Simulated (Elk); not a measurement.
# Deep levels in CrSe$_{2}$

```
Cr Se
1.0
     2.99617   -1.72889    0.00000
     2.99617    1.72889    0.00000
    -0.95370    0.00000   11.73764
Cr Se
1 2
Direct
  0.00000 0.00000 0.00000
  0.68673 0.68673 0.12705
  0.31327 0.31327 0.87295
```

Atoms are numbered in the order listed.

The cell is the one relaxed in the Materials Project (mp-1061769), not relaxed further here; entries there can be hypothetical.

Runs of this kind can end on a higher state of the open shell or of the magnetic order, so this needn't be the ground state of the method.

Theory: DFT, PBE, all-electron APW+lo, Dirac cores, scalar-relativistic bands in Elk 11.2.3 with local patches.

The runs use a Γ-centred 10×10×3 k mesh, Fermi–Dirac smearing of 0.0272 eV, R·Kmax = 8 on the mean sphere radius, lmax = 10, spin-polarised from start moments Cr1 up, ending with a cell moment of 2.16 μB; no run of a second program bears this one out, and levels, gaps and moments can depend on Elk's basis and start.

Levels are Kohn–Sham eigenvalues in eV below the Fermi level. Cores are solved by the Dirac equation on point nuclei, without Breit or QED terms; the bands are scalar-relativistic. These are initial-state values: measured binding energies are usually larger (except deep s levels of the heaviest atoms), while splittings and shifts carry over better.

Cr1 (sphere radius 2.16 bohr, 22.14 e inside): 1s 5877.3, 2s 664.97, 2p1/2 564.26, 2p3/2 555.61
Se2 (sphere radius 2.16 bohr, 31.76 e inside): 1s 12495.2, 2s 1600.63, 2p1/2 1435.29, 2p3/2 1393.53, 3s 207.57, 3p1/2 151.04, 3p3/2 145.16

Problem. What are the spin–orbit splittings of the core shells of Cr1?

Solution. 2p 8.6 eV.

Run time: the Elk run behind this (3 atoms in its input) took 16 min (wall time) on one thread (processor not recorded).
